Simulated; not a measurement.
GeAs:

```
As Ge
1.0
    -1.86660    1.86660    3.02904
     1.86660   -1.86660    3.02904
     1.86660    1.86660   -3.02904
As Ge
1 1
Direct
  0.41595 0.41595 0.00000
  0.99805 0.99805 0.00000
```

Measurements of this composition are mostly on another form, of space group No. 12.

Base run:

```yaml
Program: an electronic-structure code
Functional: PBE
Potentials_or_basis: all-electron LAPW, scalar-relativistic
Cutoff: 287 eV (chosen from the basis error)
Basis_error_allowed: 0.001 eV/atom
k_mesh: 10 × 10 × 10
Occupations: gaussian, width 0.1 eV
Spin: no spin polarisation
```

Its results: band gap on the k mesh none (metal or under the smearing width); pressure -0.1 GPa.

Q: The run is repeated on the same cell with these changes: functional from PBE to RPBE; occupations from gaussian, width 0.1 eV to gaussian, width 0.02 eV. What comes out?

A: Band gap on the k mesh none (metal or under the smearing width); pressure 1.5 GPa.

Wall-clock times with 2 atoms in the input: RPBE single point, 44 s; PBE single point, 49 s. They ran on one thread of Arm Neoverse V2. The times give a sense of scale, and aren't a controlled comparison. The hosts were shared, and the program was a development build.
